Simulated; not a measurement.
A run of the program is set up as follows.

Contents of input.yaml:

```yaml
crystal:
  lattice:
    - [0.0, 3.2125, 3.2125]
    - [3.2125, 0.0, 3.2125]
    - [3.2125, 3.2125, 0.0]
  atoms:
    - { symbol: Pt, position: [0.0, 0.0, 0.0] }
    - { symbol: Sn, position: [0.75, 0.75, 0.75] }
    - { symbol: Sn, position: [0.25, 0.25, 0.25] }
hamiltonian:
  xc: r2scan
  pseudopotentials: { kind: paw }
kpoints:
  mp_grid: { grid: [7, 7, 7] }
scf:
  occupations: { method: fermi_dirac, width: 0.05 }
output:
  forces: true
  stress: true
  eigenvalues: true
relax:
  f_tol: 0.01
  max_steps: 40
  cell: { stress_tol: 0.05 }
```

Potentials or basis: built-in PAW.

The run is started by

```bash
$ dft run input.yaml --threads 2 --pin off --max-ram 5632MiB --backend cpu --events-out ev --progress --plain --runs-dir out
```

Q: Estimate the space group after relaxing (to 0.05 Å).

A: Fm-3m (No. 225).

Q: What does it give for the relaxed cell?

A: a = 4.585 Å, b = 4.585 Å, c = 4.585 Å, α = 60.00°, β = 60.00°, γ = 60.00°.

Final structure:
```
Pt Sn
1.0
     0.00000    3.24235    3.24235
     3.24235    0.00000    3.24235
     3.24235    3.24235    0.00000
Pt Sn
1 2
Direct
  0.00000 0.00000 0.00000
  0.75000 0.75000 0.75000
  0.25000 0.25000 0.25000
```

 Zero-point motion and thermal expansion aren't in these numbers.

Timing: the r2SCAN cell relaxation behind this (3 atoms in its input) took 7.8 s on 2 threads of Intel Xeon 6975P-C (Granite Rapids), with a peak memory of 0.64 GiB. The host was shared, so the time is rough. The program was a development build.
